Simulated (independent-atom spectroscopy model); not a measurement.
Simulated survey. Each area is atoms × Dirac-Hartree-Slater cross section × dipole angular factor (unpolarised light) × TPP-2M mean free path, with flat transmission and tabulated elemental binding energies, so there are no chemical shifts. The TPP-2M gap parameter is set to 0, which shortens the paths if the solid is an insulator. The tabulated P 2p energy lies about 5 eV above that of elemental phosphorus, near the values of phosphates. At this photon energy non-dipole terms are ignored and TPP-2M is extrapolated. Listed are full shells bound by more than 14 eV, with kinetic energy above 150 eV and area above 1 % of the strongest (a doublet is listed only if both partners pass the cuts on binding and kinetic energy, and then whole if its stronger partner passes 1 %); Auger lines and the 2s levels of N, O and F are left out, and shallow levels are bands in real solids. Conditions: photon energy 5414.7 eV, 60° between source and analyser; density 6.701 g/cm³.

Question: Every element of the compound shows at least one peak. Which elements are present, and in what ratio?

```tsv
binding energy (eV)	relative intensity
47.2	11.9
82.3	16.0
135.3	1.1
136.2	0.57
189.3	6.3
638.7	57.4
649.9	30.5
769.1	100.0
2145.5	68.5
```

In this model the signal per atom, relative to the largest, is 0.487 for the peak at 769.1, 1.00 for the peak at 2145.5.

Answer: Mn₃P. Assignments: 47.2 Mn 3p, 82.3 Mn 3s, 135.3 P 2p3/2, 136.2 P 2p1/2, 189.3 P 2s, 638.7 Mn 2p3/2, 649.9 Mn 2p1/2, 769.1 Mn 2s, 2145.5 P 1s. Intensity over signal per atom gives Mn 100.0/0.487 ≈ 210, P 68.5/1.00 ≈ 69, in the ratio 3 : 1.
